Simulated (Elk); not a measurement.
## Si2W: equation of state with PBE

The system is Si2W.

```
W Si
1.0
    -1.60690    1.60690    3.91495
     1.60690   -1.60690    3.91495
     1.60690    1.60690   -3.91495
W Si
1 2
Direct
  0.00000 0.00000 0.00000
  0.66530 0.66530 0.00000
  0.33470 0.33470 0.00000
```

```
Program                                   : Elk 11.2.3 (patched build)
Task                                      : equation of state
Functional                                : PBE
Potentials or basis                       : APW+lo converged
rgkmax                                    : 10
k mesh                                    : 12 × 12 × 12
Occupations                               : fermi-dirac, width 0.05 eV
Spin                                      : no spin polarisation
Local orbitals added to the species files : ["Si d"]
Muffin-tin radii                          : Si 2.03, W 2.59 bohr
gmaxvr                                    : 20
lmaxapw                                   : 10
lmaxo                                     : 8
nrmtscf                                   : 1.5
nxlo                                      : 2
lorbcnd                                   : yes
nempty                                    : 8
epspot                                    : 1e-06
epsengy                                   : 1e-05
maxscl                                    : 120
tforce                                    : yes
```

```yaml
Equilibrium_volume: 13.68 Å³/atom
Bulk_modulus_at_fixed_shape_and_positions: 220 GPa
Pressure_derivative_of_the_bulk_modulus: 4.4
```

Energy against volume, from the lowest point:
```csv
volume (Å³/atom),energy (meV/atom)
12.670,58.70
12.939,30.30
13.209,11.70
13.479,1.89
13.748,0.00
14.018,5.23
14.287,16.85
```

All runs of the series together: 28 min on 4 threads of Arm Neoverse V1, with other jobs on the host.

Caveat: the cell was scaled at fixed shape and fractional positions, which overstates the stiffness of a crystal with free parameters, most of all of layers and chains. The run has no spin-orbit coupling, so splittings on W are missing.
